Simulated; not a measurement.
The system is MnGe.

```
CELL_PARAMETERS angstrom
4.72500 0.00000 0.00000
0.00000 4.72500 0.00000
0.00000 0.00000 4.72500
ATOMIC_POSITIONS crystal
Ge 0.15764 0.15764 0.15764
Ge 0.65764 0.34236 0.84236
Ge 0.84236 0.65764 0.34236
Ge 0.34236 0.84236 0.65764
Mn 0.86289 0.86289 0.86289
Mn 0.36289 0.63711 0.13711
Mn 0.13711 0.36289 0.63711
Mn 0.63711 0.13711 0.36289
```

The cell is a database's computed one.

Base run:

- Program: an electronic-structure code
- Functional: PBEsol
- Potentials or basis: built-in PAW
- Cutoff: 420 eV (not typed: the program's choice for these potentials)
- k mesh: 6 × 6 × 6
- Occupations: fermi-dirac, width 0.05 eV
- Spin: no spin polarisation

Its results: band gap on the k mesh none (metal or under the smearing width); pressure -12.6 GPa; largest force 0.349 eV/Å.

**Question.** The run is repeated on the same cell with these changes: spin from no spin polarisation to collinear spin, ferromagnetic start. What comes out?

**Answer.** Band gap on the k mesh none (metal or under the smearing width); pressure -4.3 GPa; net moment 7.70 μB per cell; site moments Ge -0.09; Mn +2.00 μB; largest force 0.071 eV/Å.

Caveats: the PAW data sets come from PBE, with cores solved anew for the run's functional, which leaves a small shift of forces and pressure.

Cost: of two timed runs behind this (PBEsol single point; inputs of 8 atoms), the shorter took 5 s of wall time and the longer 48 s, on 4 threads of Arm Neoverse V1. Launch command: `dft run input.yaml --threads 4 --pin off --max-ram 11264MiB --backend cpu --events-out ev --progress --plain --runs-dir out`. The hosts were shared, so the times are rough. The program was a development build.
